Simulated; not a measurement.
# BaCu₂As₂, space group I4/mmm: a dry run that shows the plan

Run with the Python package of the program (0.2.0).

`run_plan.py`:
```python
import dft as az

config = {
    "filling": "gaussian",
    "smearing_width": 0.1,
    "xc": "pbesol",
}


def main() -> None:
    xtal = (
        az.Lattice.from_parameters(4.23318549, 4.23318549, 11.66682762, alpha=90, beta=90, gamma=90)
        .space_group(139, hermann_mauguin="I4/mmm")
        .atom("Ba", (0.0, 0.0, 0.0))
        .atom("Cu", (0.5, 0.0, 0.25))
        .atom("As", (0.5, 0.5, 0.1431398))
        .primitive()
    )

    calc = xtal.calculation()
    calc = calc.kpoints(7)
    calc = calc.occupations(config["filling"], width=config["smearing_width"])
    calc = calc.pseudopotentials("paw")
    calc = calc.functional(config["xc"])
    session = calc.session()
    print("features:", ", ".join(session.active_features))
    print("SCF threshold (eV):", session.dr2_threshold)
    planned = session.plan(dry_run=True)
    told = planned.describe()
    for name in ("ecut_ev", "ecutrho_ev", "n_bands", "nominal_top_band", "n_pw_range", "fft_dense", "fft_smooth", "n_sym_ops", "cell_volume_ang3"):
        print(f"{name:18s} {told[name]}")
    print("irreducible k-points and weights")
    for k, weight in zip(told.kpoints_frac, told.kweights):
        print(f"  {k[0]:8.4f} {k[1]:8.4f} {k[2]:8.4f}  {weight:.5f}")


if __name__ == "__main__":
    main()
```

Running `python run_plan.py` prints:
```text
DeckWarning: basis.ecutwfc = 420 eV, auto-derived from the records' recommended cutoffs: set by Ba (normal level)
features: AnyPaw, Paw, PbeFamilyXc, GeneratedGeometry, FractionalOccupations, GaussianSmearing
SCF threshold (eV): None
ecut_ev            420.0
ecutrho_ev         1680.0
n_bands            44
nominal_top_band   39
n_pw_range         [2003, 2064]
fft_dense          [30, 30, 45]
fft_smooth         [30, 30, 45]
n_sym_ops          16
cell_volume_ang3   104.53395525490589
irreducible k-points and weights
    0.0000   0.0000   0.0000  0.00292
    0.0000   0.0000   0.1429  0.01166
    0.0000   0.0000   0.2857  0.01166
    0.0000   0.0000   0.4286  0.01166
    0.0000   0.1429   0.0000  0.02332
    0.0000   0.1429   0.1429  0.04665
    0.0000   0.1429   0.2857  0.04665
    0.0000   0.1429   0.4286  0.02332
    0.0000   0.2857   0.0000  0.02332
    0.0000   0.2857   0.1429  0.04665
    0.0000   0.2857   0.2857  0.04665
    0.0000   0.2857  -0.1429  0.02332
    0.0000   0.4286   0.0000  0.02332
    0.0000   0.4286   0.1429  0.04665
    0.0000   0.4286   0.2857  0.02332
    0.0000   0.4286  -0.2857  0.04665
    0.1429   0.1429   0.1429  0.02332
    0.1429   0.1429   0.2857  0.02332
    0.1429   0.1429  -0.1429  0.00583
    0.1429   0.2857   0.1429  0.04665
    0.1429   0.2857   0.2857  0.02332
    0.1429   0.2857  -0.2857  0.02332
    0.1429   0.4286  -0.4286  0.02332
    0.1429   0.4286  -0.2857  0.02332
    0.1429  -0.4286   0.4286  0.02332
    0.1429  -0.4286  -0.4286  0.04665
    0.1429  -0.2857   0.2857  0.02332
    0.1429  -0.2857   0.4286  0.04665
    0.1429  -0.2857  -0.4286  0.02332
    0.1429  -0.1429   0.1429  0.01166
    0.1429  -0.1429   0.2857  0.02332
    0.1429  -0.1429   0.4286  0.02332
    0.2857   0.2857  -0.2857  0.00583
    0.2857   0.4286  -0.4286  0.02332
    0.2857  -0.4286   0.4286  0.02332
    0.2857  -0.4286  -0.4286  0.02332
    0.2857  -0.2857   0.2857  0.01166
    0.2857  -0.2857   0.4286  0.02332
    0.4286   0.4286  -0.4286  0.00583
    0.4286  -0.4286   0.4286  0.01166
```
(Warnings from the package without file and line.)

The structure comes from a database and needn't be a stable phase.

Cost: the run behind this (5 atoms in its input) took 1 s (wall time) on one thread of Arm Neoverse V1. The host was shared, so the time is rough. The program was a development build.
